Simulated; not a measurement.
## How far is PAW off for AgBiSe2?

```
Ag Bi Se
1.0
     2.08232    1.20223    6.59751
    -2.08232    1.20223    6.59751
     0.00000   -2.40445    6.59751
Ag Bi Se
1 1 2
Direct
  0.00000 0.00000 0.00000
  0.50000 0.50000 0.50000
  0.74000 0.74000 0.74000
  0.26000 0.26000 0.26000
```

Atom numbers follow the list: Ag1, Bi2, Se3, Se4.

The cell is COD entry 9011022, as deposited and not checked against the literature; nothing was relaxed.

Spin–orbit coupling is left out, though it moves levels of the heavy atoms by tenths of an eV or more.

All numbers are computed: DFT, PBE, PAW with the program's default frozen-core files, scalar-relativistic; DFT, PBE, all-electron PAW with datasets made for the crystal, scalar-relativistic; DFT, PBE, all-electron LAPW, scalar-relativistic.

For PAW: a Γ-centred 7×7×7 k mesh, Fermi–Dirac smearing of 0.02 eV, cutoff 420 eV, no spin polarisation. The crystal-made all-electron datasets (AE datasets) take a cutoff of 260 eV at this cell. LAPW targets a basis error of 1 meV/atom. The runs share mesh, smearing and spin set-up. Plane-wave (PAW) pressures include the program's estimate of the Pulay term.

Stress and pressure are positive in compression.

Levels count from the top of the valence band.

| quantity | PAW | AE datasets | LAPW |
| --- | --- | --- | --- |
| pressure (GPa) | 0.40 | 0.41 | 0.41 |
| stress xx (GPa) | 0.83 | 0.84 | 0.84 |
| stress zz (GPa) | -0.46 | -0.46 | -0.45 |
| force on Se3, z (eV/Å) | 0.656 | 0.655 | 0.655 |
| band gap (eV) | 0.143 | 0.163 | 0.143 |
| highest filled level at H2 (eV) | -0.918 | -0.899 | -0.918 |
| lowest empty level at H2 (eV) | 0.758 | 0.778 | 0.758 |
| highest filled level at S0 (eV) | -0.912 | -0.893 | -0.912 |
| lowest empty level at S0 (eV) | 1.375 | 1.394 | 1.375 |
| highest filled level at H0 (eV) | -0.918 | -0.899 | -0.918 |
| lowest empty level at H0 (eV) | 0.758 | 0.778 | 0.758 |

PAW's pressure differs from the LAPW value by about 0.01 GPa or less. Datasets made for the crystal and LAPW share parts of one code, so their agreement isn't an independent check.

Cost: 3 timed runs behind this (inputs of 4 atoms) needed 40 s to 3.3 min of wall time each, on one thread (processor not recorded). Launch command: `dft run input.yaml --threads 1 --pin off --max-ram 3072MiB --backend cpu --events-out ev --progress --plain --runs-dir out`. The program was a development build.
